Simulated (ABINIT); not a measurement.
# In2Au (Fm-3m) in ABINIT: settings compared

Aim: see how the results for In2Au move with the level of theory and the settings. Levels: BP86, LDA. Tasks: band structure.

Program: ABINIT 10.8.3 (patched build). These are calculated values, not measurements. Logs are shortened: lines on timing, memory, paths and dates and some standing lists are left out, and cuts for length are marked. The log counts tension as positive stress, the text compression.

## (1) The structure

Symmetry: Fm-3m, No. 225, cubic system. The conventional cell has a = 6.502 Å, b = 6.502 Å, c = 6.502 Å, α = 90.00°, β = 90.00°, γ = 90.00°. Au (site symmetry m-3m) is surrounded by 8 In at 2.82 Å. In (site symmetry -43m) is surrounded by 4 Au at 2.82 Å.

## (2) Band structure, BP86

run.abi reads:

```
# Datasets: ground state, then fixed potential
ndtset 2

# Pseudopotentials
pp_dirpath "./"
pseudos "Au.GGA_PBE-JTH.xml, In.GGA_PBE-JTH.xml"

# Structure
acell 4.5976082913 4.5976082913 4.5976082913 Angstrom
rprim
     0.0000000000     0.7071067812     0.7071067812
     0.7071067812     0.0000000000     0.7071067812
     0.7071067812     0.7071067812     0.0000000000
ntypat 2
znucl 79 49
natom 3
typat 1 2 2
xred
     0.0000000000     0.0000000000     0.0000000000
     0.7500000000     0.7500000000     0.7500000000
     0.2500000000     0.2500000000     0.2500000000

# Plane-wave basis
ecut 25.0
pawecutdg 47.0

# Exchange and correlation
ixc -106132

# Bands and occupations
occopt 3
tsmear 0.00183747

# SCF cycle
nstep 100

# Output
iomode 3
prtwf 0
prteig 0
prtebands 0
prtden1 1

# Dataset 1
kptopt1 1
ngkpt1 7 7 7
nshiftk1 1
shiftk1 0.0 0.0 0.0
nband1 23
tolvrs1 1.0e-9

# Dataset 2: bands along G-X-W-K-G-L-U-W-L-K
iscf2 -2
getden2 1
nband2 27
nbdbuf2 2
tolwfr2 1.0e-12
kptopt2 -9
ndivsm2 8
prteig2 1
kptbounds2
     0.0000000000     0.0000000000     0.0000000000
     0.5000000000     0.0000000000     0.5000000000
     0.5000000000     0.2500000000     0.7500000000
     0.3750000000     0.3750000000     0.7500000000
     0.0000000000     0.0000000000     0.0000000000
     0.5000000000     0.5000000000     0.5000000000
     0.6250000000     0.2500000000     0.6250000000
     0.5000000000     0.2500000000     0.7500000000
     0.5000000000     0.5000000000     0.5000000000
     0.3750000000     0.3750000000     0.7500000000
```

Potentials or basis: JTH PAW PBE v2.0.

Run with:

```console
> abinit run.abi > log 2>&1
```

run.abo:

```text
.Version 10.8.3 of ABINIT
 DATASET    1 : space group Fm -3 m (#225); Bravais cF (face-center cubic)
================================================================================
 Values of the parameters that define the memory need for DATASET  1.
     intxc =       0    ionmov =       0      iscf =      17    lmnmax =      18
     lnmax =       6     mgfft =      40  mpssoang =       3    mqgrid =    3001
     natom =       3  nloc_mem =       2    nspden =       1   nspinor =       1
    nsppol =       1      nsym =      48    n1xccc =       1    ntypat =       2
    occopt =       3   xclevel =       2
       mpw =        2786          nfft =       64000          nkpt =          20
 PAW method is used; the additional fine FFT grid is defined by:
   mgfftf=        54    nfftf =    157464
================================================================================
================================================================================

 DATASET    2 : space group Fm -3 m (#225); Bravais cF (face-center cubic)
================================================================================
 Values of the parameters that define the memory need for DATASET  2.
     intxc =       0    ionmov =       0      iscf =      -2    lmnmax =      18
     lnmax =       6     mgfft =      40  mpssoang =       3    mqgrid =    3001
     natom =       3  nloc_mem =       2    nspden =       1   nspinor =       1
    nsppol =       1      nsym =      48    n1xccc =       1    ntypat =       2
    occopt =       3   xclevel =       2
       mpw =        2786          nfft =       64000          nkpt =         139
 PAW method is used; the additional fine FFT grid is defined by:
   mgfftf=        54    nfftf =    157464
================================================================================
================================================================================

--------------------------------------------------------------------------------
------------- Echo of variables that govern the present computation ------------
--------------------------------------------------------------------------------
 -outvars: echo values of preprocessed input variables --------
            acell      8.6882205048E+00  8.6882205048E+00  8.6882205048E+00 Bohr
              amu      1.96966540E+02  1.14820000E+02
             ecut      2.50000000E+01 Hartree
           getden1          0
           getden2          1
             iscf1         17
             iscf2         -2
                       outvar_i_n : Printing only first  50 k-points.
              ixc     -106132
           jdtset        1    2
                       outvar_i_n : Printing only first  50 k-points.
           kptopt1          1
           kptopt2         -9
         kptrlatt        7    0    0      0    7    0      0    0    7
[... 1728 lines left out ...]

 ----iterations are completed or convergence reached----

 Mean square residual over all n,k,spin=   72.196E-14; max=  99.993E-14
 reduced coordinates (array xred) for    3 atoms
       0.000000000000      0.000000000000      0.000000000000
       0.750000000000      0.750000000000      0.750000000000
       0.250000000000      0.250000000000      0.250000000000

 cartesian coordinates (angstrom) at end:
    1      0.00000000000000     0.00000000000000     0.00000000000000
    2      4.87650000011936     4.87650000011936     4.87650000011936
    3      1.62550000003979     1.62550000003979     1.62550000003979
 length scales=  8.688220504760  8.688220504760  8.688220504760 bohr
              =  4.597608291300  4.597608291300  4.597608291300 angstroms
 Eigenvalues (hartree) for nkpt= 139  k points:
 kpt#   1, nband= 27, wtk=  1.00000, kpt=  0.0000  0.0000  0.0000 (reduced coord)
  -0.31492   -0.31492   -0.30929   -0.30929   -0.30929   -0.29912   -0.29912   -0.29912
  -0.29179   -0.29179   -0.13419    0.02610    0.02610    0.02610    0.05761    0.05761
   0.24215    0.34799    0.34799    0.34799    0.37357    0.37357    0.37357    0.38689
   0.44219    0.44219    0.44219
 kpt#   2, nband= 27, wtk=  1.00000, kpt=  0.0217  0.0000  0.0217 (reduced coord)
  -0.31491   -0.31486   -0.30931   -0.30927   -0.30927   -0.29914   -0.29914   -0.29911
  -0.29187   -0.29179   -0.13391    0.02592    0.02617    0.02617    0.05755    0.05761
   0.24188    0.34277    0.34277    0.34905    0.36517    0.37871    0.37871    0.39456
   0.44075    0.44290    0.44290
 kpt#   3, nband= 27, wtk=  1.00000, kpt=  0.0435  0.0000  0.0435 (reduced coord)
  -0.31489   -0.31468   -0.30936   -0.30920   -0.30920   -0.29919   -0.29919   -0.29910
  -0.29209   -0.29180   -0.13307    0.02538    0.02638    0.02638    0.05737    0.05759
   0.24108    0.33242    0.33242    0.35197    0.35218    0.38876    0.38876    0.40479
   0.43772    0.44510    0.44510
 kpt#   4, nband= 27, wtk=  1.00000, kpt=  0.0652  0.0000  0.0652 (reduced coord)
  -0.31484   -0.31438   -0.30943   -0.30908   -0.30908   -0.29928   -0.29928   -0.29907
[... 664 lines left out ...]
  -0.30963   -0.30956   -0.30865   -0.30530   -0.30434   -0.30317   -0.30289   -0.30014
  -0.29987   -0.29678   -0.02062   -0.00237    0.03031    0.04719    0.05292    0.05567
   0.07712    0.11346    0.20182    0.27895    0.41774    0.45711    0.46736    0.52131
   0.56529    0.56606    0.66245
 kpt# 138, nband= 27, wtk=  1.00000, kpt=  0.3839  0.3839  0.7321 (reduced coord)
  -0.30994   -0.30994   -0.30870   -0.30514   -0.30424   -0.30324   -0.30297   -0.30016
  -0.29973   -0.29626   -0.01640   -0.00187    0.02730    0.04830    0.05265    0.05671
   0.07681    0.11005    0.19711    0.27594    0.40809    0.46826    0.47582    0.52334
   0.57008    0.57636    0.65965
 kpt# 139, nband= 27, wtk=  1.00000, kpt=  0.3750  0.3750  0.7500 (reduced coord)
  -0.31032   -0.31024   -0.30866   -0.30494   -0.30412   -0.30334   -0.30308   -0.30032
  -0.29953   -0.29576   -0.01350   -0.00137    0.02446    0.04895    0.05275    0.05853
   0.07448    0.11069    0.19309    0.27305    0.39857    0.47729    0.48304    0.52800
   0.57564    0.58297    0.66064

== END DATASET(S) ==============================================================
================================================================================

 -outvars: echo values of variables after computation  --------
            acell      8.6882205048E+00  8.6882205048E+00  8.6882205048E+00 Bohr
           etotal1    -1.5040999865E+02
            fcart1     3.5668274148E-32 -3.5668274148E-32 -3.5668274148E-32
                       3.5668274148E-32 -3.5668274148E-32 -3.5668274148E-32
                      -7.1336548297E-32  7.1336548297E-32  7.1336548297E-32
            rprim      0.0000000000E+00  7.0710678120E-01  7.0710678120E-01
                       7.0710678120E-01  0.0000000000E+00  7.0710678120E-01
                       7.0710678120E-01  7.0710678120E-01  0.0000000000E+00
           strten1    -2.2369690091E-04 -2.2369690091E-04 -2.2369690091E-04
                       0.0000000000E+00  0.0000000000E+00  0.0000000000E+00
           xangst      0.0000000000E+00  0.0000000000E+00  0.0000000000E+00
                       4.8765000001E+00  4.8765000001E+00  4.8765000001E+00
                       1.6255000000E+00  1.6255000000E+00  1.6255000000E+00
             xred      0.0000000000E+00  0.0000000000E+00  0.0000000000E+00
                       7.5000000000E-01  7.5000000000E-01  7.5000000000E-01
                       2.5000000000E-01  2.5000000000E-01  2.5000000000E-01
 Calculation completed.
```

Wall time 11 min (1 thread of Arm Neoverse V1, shared host); peak memory 0.29 GiB.

What came out:

- Free energy: -4092.8646 eV
- Pressure: 6.6 GPa
- Band gap on the k mesh: none (metal or under the smearing width)
- Valence electrons inside the program's atomic spheres: Au 9.62; In 11.21

Levels at the corners of the path, in eV from the Fermi level:
```tsv
point	band 15	band 16	band 17	band 18	band 19	band 20	band 21	band 22	band 23	band 24
Γ	-4.85	-4.85	0.17	3.05	3.05	3.05	3.75	3.75	3.75	4.11
X	-5.02	-4.88	-4.31	-1.91	-1.91	-0.36	2.47	8.94	8.94	10.03
W	-5.01	-4.62	-3.97	-3.97	-2.15	3.60	3.60	5.05	5.88	8.71
K	-4.98	-4.82	-4.39	-3.41	-1.16	1.01	4.43	6.57	6.73	7.95
Γ	-4.85	-4.85	0.17	3.05	3.05	3.05	3.75	3.75	3.75	4.11
L	-4.86	-4.86	-4.74	0.85	0.85	1.65	2.79	3.62	3.62	9.08
U	-4.98	-4.82	-4.39	-3.41	-1.16	1.01	4.43	6.57	6.73	7.95
W	-5.01	-4.62	-3.97	-3.97	-2.15	3.60	3.60	5.05	5.88	8.71
L	-4.86	-4.86	-4.74	0.85	0.85	1.65	2.79	3.62	3.62	9.08
K	-4.98	-4.82	-4.39	-3.41	-1.16	1.01	4.43	6.57	6.73	7.95
```

Caveat: the PAW data sets were made with another functional, which shifts forces and pressure a little; spin-orbit coupling is left out, which moves the levels of the heavy elements.

## (3) Band structure, LDA

Edit run.abi of step 2 so:

```diff
@@ -5,10 +5,10 @@
 pp_dirpath "./"
-pseudos "Au.GGA_PBE-JTH.xml, In.GGA_PBE-JTH.xml"
+pseudos "Au.LDA_PW-JTH.xml, In.LDA_PW-JTH.xml"
 
 # Structure
-acell 4.5976082913 4.5976082913 4.5976082913 Angstrom
+acell 3*1.0
 rprim
-     0.0000000000     0.7071067812     0.7071067812
-     0.7071067812     0.0000000000     0.7071067812
-     0.7071067812     0.7071067812     0.0000000000
+     0.0000000000     6.1434996312     6.1434996312
+     6.1434996312     0.0000000000     6.1434996312
+     6.1434996312     6.1434996312     0.0000000000
 ntypat 2
@@ -27,3 +27,3 @@
 # Exchange and correlation
-ixc -106132
+ixc 7
 
@@ -31,3 +31,3 @@
 occopt 3
-tsmear 0.00183747
+tsmear 0.05 eV
 
@@ -41,3 +41,7 @@
 prtebands 0
+enunit 1
 prtden1 1
+prtvha1 1
+prtvclmb1 1
+prtpot1 1
 
@@ -58,4 +62,5 @@
 kptopt2 -9
-ndivsm2 8
+ndivsm2 6
 prteig2 1
+prtvol2 -3
 kptbounds2
```

Potentials or basis: JTH PAW LDA v2.0.

Run with:

```console
> abinit run.abi > log 2>&1
```

It took 7.8 min on 1 thread of Arm Neoverse V1, shared host; peak memory 0.23 GiB.

Results (log left out):

```yaml
Free_energy: -4101.0774 eV
Pressure: -1.1 GPa
Band_gap_on_the_k_mesh: none (metal or under the smearing width)
Valence_electrons_inside_the_program's_atomic_spheres: Au 9.61; In 11.21
```

Levels at the corners of the path, in eV from the Fermi level:
```tsv
point	band 15	band 16	band 17	band 18	band 19	band 20	band 21	band 22	band 23	band 24
Γ	-4.77	-4.77	0.13	3.07	3.07	3.07	3.75	3.75	3.75	4.06
X	-4.95	-4.80	-4.26	-1.92	-1.92	-0.34	2.43	8.92	8.92	9.99
W	-4.94	-4.56	-3.94	-3.94	-2.15	3.60	3.60	5.05	5.82	8.68
K	-4.91	-4.79	-4.34	-3.38	-1.16	1.01	4.41	6.55	6.73	7.89
Γ	-4.77	-4.77	0.13	3.07	3.07	3.07	3.75	3.75	3.75	4.06
L	-4.78	-4.78	-4.68	0.85	0.85	1.64	2.73	3.63	3.63	9.09
U	-4.91	-4.79	-4.34	-3.38	-1.16	1.01	4.41	6.55	6.73	7.89
W	-4.94	-4.56	-3.94	-3.94	-2.15	3.60	3.60	5.05	5.82	8.68
L	-4.78	-4.78	-4.68	0.85	0.85	1.64	2.73	3.63	3.63	9.09
K	-4.91	-4.79	-4.34	-3.38	-1.16	1.01	4.41	6.55	6.73	7.89
```

Caveat: spin-orbit coupling is left out, which moves the levels of the heavy elements.

## (4) Band structure, LDA

Edit run.abi of step 3 so:

```diff
@@ -5,3 +5,3 @@
 pp_dirpath "./"
-pseudos "Au.LDA_PW-JTH.xml, In.LDA_PW-JTH.xml"
+pseudos "Au.hgh, In.hgh"
 
@@ -23,4 +23,3 @@
 # Plane-wave basis
-ecut 25.0
-pawecutdg 47.0
+ecut 435.382180 eV
 
@@ -31,3 +30,3 @@
 occopt 3
-tsmear 0.05 eV
+tsmear 0.00183747
 
@@ -43,5 +42,2 @@
 prtden1 1
-prtvha1 1
-prtvclmb1 1
-prtpot1 1
 
@@ -52,4 +48,4 @@
 shiftk1 0.0 0.0 0.0
-nband1 23
-tolvrs1 1.0e-9
+nband1 8
+tolvrs1 1.0e-10
 
@@ -58,3 +54,3 @@
 getden2 1
-nband2 27
+nband2 12
 nbdbuf2 2
@@ -64,3 +60,2 @@
 prteig2 1
-prtvol2 -3
 kptbounds2
```

Potentials or basis: HGH LDA.

Run with:

```console
> abinit run.abi > log 2>&1
```

Run time: 34 s. Hardware: 1 thread of Arm Neoverse V1, shared host; peak memory 0.12 GiB.

The run converged. Its results:

```
Free energy                                           : -131.2209 eV
Pressure                                              : -27.0 GPa
Band gap on the k mesh                                : none (metal or under the smearing width)
Valence electrons inside the program's atomic spheres : Au 0.35; In 0.61
```

Levels at the corners of the path, in eV from the Fermi level:
| point | band 1 | band 2 | band 3 | band 4 | band 5 | band 6 | band 7 |
| --- | --- | --- | --- | --- | --- | --- | --- |
| Γ | -9.74 | 1.60 | 1.99 | 1.99 | 1.99 | 4.40 | 4.40 |
| X | -6.53 | -5.23 | -1.95 | -1.66 | -1.66 | 2.57 | 8.68 |
| W | -5.31 | -5.31 | -4.97 | -2.63 | 3.54 | 3.54 | 5.87 |
| K | -5.92 | -5.60 | -4.29 | -1.00 | 0.40 | 4.95 | 6.65 |
| Γ | -9.74 | 1.60 | 1.99 | 1.99 | 1.99 | 4.40 | 4.40 |
| L | -7.11 | -6.65 | 1.32 | 1.32 | 1.68 | 2.85 | 2.85 |
| U | -5.92 | -5.60 | -4.29 | -1.00 | 0.40 | 4.95 | 6.65 |
| W | -5.31 | -5.31 | -4.97 | -2.63 | 3.54 | 3.54 | 5.87 |
| L | -7.11 | -6.65 | 1.32 | 1.32 | 1.68 | 2.85 | 2.85 |
| K | -5.92 | -5.60 | -4.29 | -1.00 | 0.40 | 4.95 | 6.65 |

Caveat: so large a pressure means that the cell lies far from this level's equilibrium, or that cutoff or potentials fall short; spin-orbit coupling is left out, which moves the levels of the heavy elements; HGH potentials are hard and often keep d shells in the core, so these values are rough.

## (5) Band structure, LDA

Edit run.abi of step 4 so:

```diff
@@ -5,10 +5,10 @@
 pp_dirpath "./"
-pseudos "Au.hgh, In.hgh"
+pseudos "Au.upf, In.upf"
 
 # Structure
-acell 3*1.0
+acell 8.6882204988 8.6882204988 8.6882204988
 rprim
-     0.0000000000     6.1434996312     6.1434996312
-     6.1434996312     0.0000000000     6.1434996312
-     6.1434996312     6.1434996312     0.0000000000
+     0.0000000000     0.7071067812     0.7071067812
+     0.7071067812     0.0000000000     0.7071067812
+     0.7071067812     0.7071067812     0.0000000000
 ntypat 2
@@ -23,3 +23,3 @@
 # Plane-wave basis
-ecut 435.382180 eV
+ecut 35.0
 
@@ -30,3 +30,3 @@
 occopt 3
-tsmear 0.00183747
+tsmear 0.05 eV
 
@@ -42,2 +42,6 @@
 prtden1 1
+prtvha1 1
+prtvclmb1 1
+prtpot1 1
+prtelf1 1
 
@@ -48,3 +52,3 @@
 shiftk1 0.0 0.0 0.0
-nband1 8
+nband1 27
 tolvrs1 1.0e-10
@@ -54,3 +58,3 @@
 getden2 1
-nband2 12
+nband2 31
 nbdbuf2 2
@@ -58,4 +62,5 @@
 kptopt2 -9
-ndivsm2 6
+ndivsm2 8
 prteig2 1
+prtvol2 -3
 kptbounds2
```

Potentials or basis: PseudoDojo NC SR LDA v0.4.1 standard.

Run with:

```console
> abinit run.abi > log 2>&1
```

run.abo:

```text
.Version 10.8.3 of ABINIT
 DATASET    1 : space group Fm -3 m (#225); Bravais cF (face-center cubic)
================================================================================
 Values of the parameters that define the memory need for DATASET  1.
     intxc =       0    ionmov =       0      iscf =       7    lmnmax =       7
     lnmax =       7     mgfft =      48  mpssoang =       4    mqgrid =    3001
     natom =       3  nloc_mem =       1    nspden =       1   nspinor =       1
    nsppol =       1      nsym =      48    n1xccc =    2501    ntypat =       2
    occopt =       3   xclevel =       1
       mpw =        4613          nfft =      110592          nkpt =          20
================================================================================
================================================================================

 DATASET    2 : space group Fm -3 m (#225); Bravais cF (face-center cubic)
================================================================================
[... 2572 lines left out ...]
== END DATASET(S) ==============================================================
================================================================================

 -outvars: echo values of variables after computation  --------
            acell      8.6882204988E+00  8.6882204988E+00  8.6882204988E+00 Bohr
           etotal1    -2.8008205897E+02
            fcart1     5.7069238676E-32 -9.7017705750E-31  1.4267309669E-30
                       9.1310781882E-31 -4.5655390941E-31 -2.5110465018E-30
                      -9.7017705750E-31  1.4267309669E-30  1.0843155349E-30
            rprim      0.0000000000E+00  7.0710678120E-01  7.0710678120E-01
                       7.0710678120E-01  0.0000000000E+00  7.0710678120E-01
                       7.0710678120E-01  7.0710678120E-01  0.0000000000E+00
           strten1     3.2381201522E-05  3.2381201522E-05  3.2381201522E-05
                       0.0000000000E+00  0.0000000000E+00  0.0000000000E+00
           xangst      0.0000000000E+00  0.0000000000E+00  0.0000000000E+00
                       4.8764999968E+00  4.8764999968E+00  4.8764999968E+00
                       1.6254999989E+00  1.6254999989E+00  1.6254999989E+00
             xred      0.0000000000E+00  0.0000000000E+00  0.0000000000E+00
                       7.5000000000E-01  7.5000000000E-01  7.5000000000E-01
                       2.5000000000E-01  2.5000000000E-01  2.5000000000E-01
 Calculation completed.
```

Run time: 16 min. Hardware: 1 thread of Arm Neoverse N1, shared host; peak memory 0.37 GiB.

Results:

| Property | Result |
| --- | --- |
| Free energy | -7621.4211 eV |
| Pressure | -1.0 GPa |
| Band gap on the k mesh | none (metal or under the smearing width) |
| Valence electrons inside the program's atomic spheres | Au 15.58; In 9.91 |

Levels at the corners of the path, in eV from the Fermi level:
```
point  band 20  band 21  band 22  band 23  band 24  band 25  band 26  band 27
    Γ    -4.75     0.11     3.09     3.09     3.09     3.75     3.75     3.75
    X    -4.78    -4.25    -1.91    -1.91    -0.33     2.43     8.94     8.94
    W    -4.55    -3.93    -3.93    -2.14     3.60     3.60     5.05     5.82
    K    -4.78    -4.33    -3.37    -1.16     1.02     4.41     6.55     6.71
    Γ    -4.75     0.11     3.09     3.09     3.09     3.75     3.75     3.75
    L    -4.76    -4.67     0.84     0.84     1.66     2.72     3.63     3.63
    U    -4.78    -4.33    -3.37    -1.16     1.02     4.41     6.55     6.71
    W    -4.55    -3.93    -3.93    -2.14     3.60     3.60     5.05     5.82
    L    -4.76    -4.67     0.84     0.84     1.66     2.72     3.63     3.63
    K    -4.78    -4.33    -3.37    -1.16     1.02     4.41     6.55     6.71
```

Caveat: spin-orbit coupling is left out, which moves the levels of the heavy elements.

## (6) The runs side by side

```tsv
level	potentials or basis	cutoff (eV)	fine-grid cutoff	gap on the mesh (eV)	pressure (GPa)
BP86	JTH PAW PBE v2.0	680	1278.94 eV	none	6.6
LDA	JTH PAW LDA v2.0	680	1278.94 eV	none	-1.1
LDA	PseudoDojo NC SR LDA v0.4.1 standard	952	-	none	-1.0
```

Alike in all rows: task band structure; no spin polarisation; cell as given; k mesh 7 × 7 × 7; smearing fermi-dirac 0.05 eV.

Caveats: spin-orbit coupling is left out, which moves the levels of the heavy elements; the PAW data sets were made with another functional, which shifts forces and pressure a little (some runs).

Absolute energies hang on the potentials; compare differences alone.
